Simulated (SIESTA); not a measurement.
Input of a SIESTA 5.4.2 run:

The input Ti2O.fdf:

```
SystemName                      Ti2O
SystemLabel                     Ti2O
NumberOfSpecies                 2
NumberOfAtoms                   3
%block ChemicalSpeciesLabel
  1  22 Ti
  2   8 O
%endblock ChemicalSpeciesLabel
%include structure.fdf

%block kgrid.MonkhorstPack
   10   0   0  0.0
    0  10   0  0.0
    0   0   6  0.0
%endblock kgrid.MonkhorstPack
XC.Functional                   GGA
XC.Authors                      PBE
PAO.BasisSize                   DZP
PAO.EnergyShift                 0.003 Ry
Mesh.Cutoff                     800 Ry
OccupationFunction              FD
ElectronicTemperature           0.05 eV
MaxSCFIterations                120
SCF.MustConverge                false
SCF.Mixer.Method                Pulay
SCF.Mixer.Weight                0.25
SCF.Mixer.History               8
SCF.DM.Tolerance                5.0e-05
SCF.H.Tolerance                 1.0e-03 eV
WriteForces                     true
Charge.Mulliken                 end
%block PAO.Basis
  Ti 5
  n=3 0 2
    3.144 0.000
  n=4 0 2
    8.756 0.000
  n=3 1 2
    3.568 0.000
  n=4 1 1
    8.756
  n=3 2 2
    6.267 0.000
%endblock PAO.Basis
```

structure.fdf

```
LatticeConstant                 1.0 Ang
%block LatticeVectors
     2.9194000000     0.0000000000     0.0000000000
    -1.4597000000     2.5282745638     0.0000000000
     0.0000000000     0.0000000000     4.7130000000
%endblock LatticeVectors
AtomicCoordinatesFormat         Fractional
%block AtomicCoordinatesAndAtomicSpecies
     0.3333333333     0.6666666667     0.7212600000  1  Ti
     0.6666666667     0.3333333333     0.2787400000  1  Ti
     0.0000000000     0.0000000000     0.0000000000  2  O
%endblock AtomicCoordinatesAndAtomicSpecies
```

Potentials or basis: PseudoDojo 0.4 standard (PBE files), DZP (energy shift 0.003 Ry; two zetas on semicore shells).

The run is started by

```bash
$ siesta Ti2O.fdf > Ti2O.out 2>&1
```

(1) Predict the largest force.

(2) Estimate the pressure.

## Answers

(1) 0.992 eV/Å.

(2) 13.4 GPa.

Caveat: the basis of atomic orbitals isn't converged, which shifts pressures, moduli and gaps.

Time and hardware: the PBE single point behind this (3 atoms in its input) needed 2.2 min on one thread of Arm Neoverse V1. The host was shared, so the time is rough.
